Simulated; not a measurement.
**ScF$_{3}$: how the free axis answers a strain**

ScF$_{3}$, Pm-3m, a = 3.973 Å. The structure is a COD entry; whether it is the stable form wasn't checked. The program: LDA, PAW, 420 eV, Γ-centred 6×6×6 mesh on 4 atoms, Gaussian smearing 0.02 eV; no spin polarisation. Series: biaxial strain in the a-b plane, c and atoms relaxed; x is the strain in per cent. y is the change of c in per cent of 3.973 Å.

| x (%) | y (%) |
| --- | --- |
| -3.0 | 0.44 |
| -2.0 | ? |
| -1.0 | 0.14 |
| 0.0 | 0.00 |
| 1.0 | -0.14 |
| 2.0 | -0.28 |
| 3.0 | -0.40 |

Question: Fit y = c1 x + c2 x² to the other rows, say what c1 measures, and predict the missing y.

Answer: Least squares on the rows shown. y = −0.1407 x + 0.002030 x². With no stress along c, c1 = −2C12/C11 = -0.141. At x = -2.0 the fit asked for gives 0.29 %. The run gave 0.29 %, the same to the digits shown.

Run times: 14 of the runs behind this (inputs of 4 atoms) took 1.7 to 35 s of wall time each (median 9.7 s), on one thread of Intel Xeon at 2.7 GHz. The hosts were shared with other jobs. The program was a development build.
